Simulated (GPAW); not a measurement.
MoP:

```xyz
2
Lattice="3.2230 0.0000 0.0000 -1.6115 2.7912 0.0000 0.0000 0.0000 3.1910" Properties=species:S:1:pos:R:3 pbc="T T T"
Mo    0.0000    0.0000    0.0000
P     0.0000    1.8608    1.5955
```

```yaml
Program: GPAW 26.7.0
Task: relaxation of cell and atoms
Functional: PBEsol
Dispersion: D3(BJ)
Potentials_or_basis: PAW data sets generated in the run's folder for this functional
Cutoff: 600 eV
Basis: pw
k_mesh: 7 × 7 × 6
Occupations: fermi-dirac, width 0.05 eV
Spin: no spin polarisation
```

At the start: pressure -9.9 GPa; volume 14.35 Å³/atom.

Problem. Where does the relaxation end?

Solution. Over 5 steps the energy falls by 18.9 meV/atom and the volume is 13.77 Å³/atom (-4.1 %); space group P-6m2 (No. 187, to 0.05 Å).

The path:
```csv
step,energy change (eV),largest force (eV/Å),pressure (GPa),volume (Å³)
1,0.0000,0.0000,-9.89,28.71
2,-0.0263,0.0000,-5.62,28.17
3,-0.0375,0.0000,0.25,27.50
4,-0.0376,0.0000,-0.03,27.53
5,-0.0378,0.0000,-0.20,27.54
```

Final structure:
```
Mo P
1.0
     3.17842    0.00000    0.00000
    -1.58921    2.75259    0.00000
     0.00000    0.00000    3.14780
Mo P
1 1
Direct
  0.00000 0.00000 0.00000
  0.33333 0.66667 0.50000
```

Caveat: the real-space grid changes only in steps as the cell moves; pairwise dispersion overbinds metals, which lowers pressure and volume.

Timing: a run of the PBEsol+D3(BJ) cell relaxation behind this (2 atoms in its input) took 37 s of wall time on one thread of Intel Xeon Platinum 8488C (Sapphire Rapids). The host was shared with other jobs, which can slow a run.
